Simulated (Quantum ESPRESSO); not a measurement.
The system is Pa.

```xyz
1
Lattice="-1.9625 1.9625 1.6190 1.9625 -1.9625 1.6190 1.9625 1.9625 -1.6190" Properties=species:S:1:pos:R:3 pbc="T T T"
Pa    0.0000    0.0000    0.0000
```

Base run:

* Program: Quantum ESPRESSO 7.5
* Functional: PBEsol
* Potentials or basis: unnamed-code NC SR PBE actinides with PseudoDojo
* Cutoff: 1116 eV
* Density cutoff: 4463 eV
* k mesh: 11 × 11 × 11
* Occupations: fermi-dirac, width 0.05 eV
* Spin: no spin polarisation

Its results: band gap on the k mesh none (metal or under the smearing width); pressure -6.1 GPa.

Problem. After a change of settings the same cell gave: band gap on the k mesh none (metal or under the smearing width); pressure -0.8 GPa. Which change was it?
A. functional from PBEsol to PBE
B. functional from PBEsol to LDA
C. potentials or basis from unnamed-code NC SR PBE actinides with PseudoDojo to unnamed-code NC FR PBE actinides with PseudoDojo; cutoff from 1116 eV to 1156 eV; density cutoff from 4463 eV to 4626 eV; spin from no spin polarisation to spin-orbit coupling, no magnetisation

Solution. A.

PBE binds less tightly than PBEsol, so the same cell stands under more pressure.

Caveats: spin-orbit coupling is left out, which moves the levels of the heavy elements; the potentials were made for another functional, which shifts forces and pressure (some runs).

Wall times: LDA band structure, 57 s; PBEsol band structure, 57 s; PBE band structure, 58 s; PBEsol band structure with spin-orbit coupling, 4.8 min. They ran on 2 MPI ranks of Arm Neoverse V1. This isn't a like-for-like benchmark. The hosts were shared with other jobs.
